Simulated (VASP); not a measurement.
**AgAu under changes of volume**

One of the cells (17.756 Å³/atom); the others are scaled copies at fixed shape and fractional positions:

```
Au Ag
1.0
     1.46724    0.84711    4.76197
    -1.46724    0.84711    4.76197
     0.00000   -1.69422    4.76197
Au Ag
1 1
Direct
  0.50000 0.50000 0.50000
  0.00000 0.00000 0.00000
```

The cell comes from a database or a generator and needn't be the stable form of this composition.

```yaml
Program: VASP 6.6.1
Functional: PBE
Potentials_or_basis: VASP PAW PBE potentials, release 64 (Au, Ag)
Cutoff: 520 eV
k_mesh: 11 × 11 × 11
Occupations: fermi-dirac, width 0.05 eV
Spin: no spin polarisation
```

| volume (Å³/atom) | energy over the lowest point (meV/atom) | pressure (GPa) |
| --- | --- | --- |
| 16.364 | 52.78 | 12.6 |
| 16.712 | 29.28 | 8.9 |
| 17.060 | 13.25 | 5.7 |
| 17.756 | 0.00 | 0.4 |
| 18.104 | ? | ? |
| 18.453 | 6.89 | -3.6 |

What does the run at 18.104 Å³/atom give?

Energy over the lowest point 1.25 meV/atom; pressure -1.7 GPa.

Worked out: A Birch-Murnaghan fit of order 3 (a polynomial in V^(-2/3)) to the other rows has its minimum at 17.84 Å³/atom with B0 = V·E''(V) = 114 GPa and B' = 5.9 at fixed shape and positions, which overstates the stiffness. It gives 1.25 meV/atom at 18.104 Å³/atom, against the run's 1.25, and -dE/dV = -1.6 GPa, against -1.7.

Energies are extrapolated to zero smearing.

Run times: 6 timed runs behind this (PBE equation of state; inputs of 2 atoms) took 74 to 81 s of wall time each (median 79 s), on one MPI rank of Intel Xeon 6975P-C (Granite Rapids). Launch command: `mpirun -np 1 vasp_std > vasp.out`. The hosts were shared with other jobs.
